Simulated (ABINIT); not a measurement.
Crystal: TaSe2.

```
Ta Se
1.0
     3.50985    0.00000    0.00000
    -1.75492    3.03962    0.00000
     0.00000    0.00000    6.59960
Ta Se
1 2
Direct
  0.00000 0.00000 0.00000
  0.33333 0.66667 0.24661
  0.66667 0.33333 0.75339
```

The cell is a database's computed one.

* Program: ABINIT 10.8.3 (patched build)
* Task: single point
* Functional: PBE
* Potentials or basis: JTH PAW PBE v2.0
* Cutoff: 517 eV
* k mesh: 9 × 9 × 4
* Occupations: fermi-dirac, width 0.05 eV
* Spin: no spin polarisation

On this cell: pressure 1.3 GPa; largest force 0.299 eV/Å; band gap on the k mesh none (metal or under the smearing width).

The same run follows on a disturbed copy (atoms moved at random, drawn with an rms of 0.05 Å):

```
Ta Se
1.0
     3.50985    0.00000    0.00000
    -1.75492    3.03962    0.00000
     0.00000    0.00000    6.59960
Ta Se
1 2
Direct
  0.98285 0.99040 0.99719
  0.32553 0.67852 0.24461
  0.66716 0.33483 0.75436
```

Task: What does the disturbed cell give?

Result: The energy (extrapolated to zero smearing) moves by +7.6 meV/atom; pressure 2.0 GPa; largest force 0.657 eV/Å; band gap on the k mesh none (metal or under the smearing width).

Forces in eV/Å, atoms in the order of the input:
```
Ta   0.121  0.298  0.311
Se   0.104 -0.240  0.303
Se  -0.226 -0.057 -0.614
```

Stress tensor (GPa, compression positive):
```
 1.40 -0.48  1.19
-0.48  0.97 -0.67
 1.19 -0.67  3.74
```

Caveats: this functional lacks dispersion, which binds the layers, so the pressure and a relaxed spacing across them are unreliable (some runs).

Of two timed runs behind this (PBE single point; inputs of 3 atoms), the shorter needed 66 s of wall time and the longer 3.9 min, on one thread of Arm Neoverse V1. Launch command: `abinit run.abi > log 2>&1`. The hosts were shared, so the times are rough.
